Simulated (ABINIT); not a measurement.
The system is B2Ru.

```
CELL_PARAMETERS angstrom
2.86500 0.00000 0.00000
0.00000 4.64500 0.00000
0.00000 0.00000 4.04500
ATOMIC_POSITIONS crystal
Ru 0.50000 0.50000 0.15080
Ru 0.00000 0.00000 0.84920
B 0.50000 0.69100 0.63900
B 0.50000 0.30900 0.63900
B 0.00000 0.19100 0.36100
B 0.00000 0.80900 0.36100
```

```yaml
Program: ABINIT 10.8.3 (patched build)
Task: single point
Functional: PBEsol
Potentials_or_basis: JTH PAW PBE v2.0
Cutoff: 408 eV
k_mesh: 9 × 6 × 7
Occupations: fermi-dirac, width 0.05 eV
Spin: no spin polarisation
```

On this cell: pressure -4.2 GPa; largest force 0.491 eV/Å; band gap on the k mesh none (metal or under the smearing width).

The same run follows on a disturbed copy (atoms moved at random, drawn with an rms of 0.05 Å):

```
Ru B
1.0
     2.86500    0.00000    0.00000
     0.00000    4.64500    0.00000
     0.00000    0.00000    4.04500
Ru B
2 4
Direct
  0.49275 0.49134 0.15072
  0.01566 0.99017 0.84963
  0.49029 0.69199 0.64180
  0.49556 0.31284 0.64026
  0.00608 0.19317 0.35059
  0.99526 0.81871 0.37112
```

Task: What does the disturbed cell give?

Result: The energy (extrapolated to zero smearing) moves by +27.2 meV/atom; pressure -2.9 GPa; largest force 1.729 eV/Å; band gap on the k mesh none (metal or under the smearing width).

Forces on the atoms (eV/Å):
```
Ru   0.089  0.937  0.398
Ru  -0.554  1.201 -0.055
B    0.467  0.119 -0.429
B    0.253 -0.960 -0.097
B   -0.268  0.251  0.954
B    0.012 -1.548 -0.771
```

Stress tensor (GPa, compression positive):
```
-6.12 -0.04 -1.45
-0.04 -0.30  1.45
-1.45  1.45 -2.31
```

Caveats: the PAW data sets were made with another functional, which shifts forces and pressure a little; the atomic spheres overlap.

Run times: of two timed runs behind this (PBEsol single point; inputs of 6 atoms), the shorter took 94 s of wall time and the longer 4.7 min, on one thread of Arm Neoverse V2. Launch command: `abinit run.abi > log 2>&1`. The hosts were shared with other jobs, which can slow a run.
